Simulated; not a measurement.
The system is TiRh.

```
CELL_PARAMETERS angstrom
3.11520 0.00000 0.00000
0.00000 3.11520 0.00000
0.00000 0.00000 3.11520
ATOMIC_POSITIONS crystal
Rh 0.00000 0.00000 0.00000
Ti 0.50000 0.50000 0.50000
```

The cell comes from a database or a generator and needn't be the stable form of this composition.

Program: an electronic-structure code. Alike in all runs: task band structure; potentials or basis all-electron LAPW, scalar-relativistic; no spin polarisation; cell as given; k mesh 9 × 9 × 9; smearing fermi-dirac 0.05 eV; basis error allowed 0.001 eV/atom.

Order these runs on this cell by their pressure, lowest first.
A. level PBEsol; cutoff (eV) 263
B. level LDA; cutoff (eV) 262
C. level PBE; cutoff (eV) 263

B (-13.1 GPa), A (-8.0 GPa), C (-0.9 GPa).

Run times: 3 timed runs behind this (inputs of 2 atoms) needed 11 s of wall time each, on one thread of Intel Xeon at 2.7 GHz. The hosts were shared, and the program was a development build.
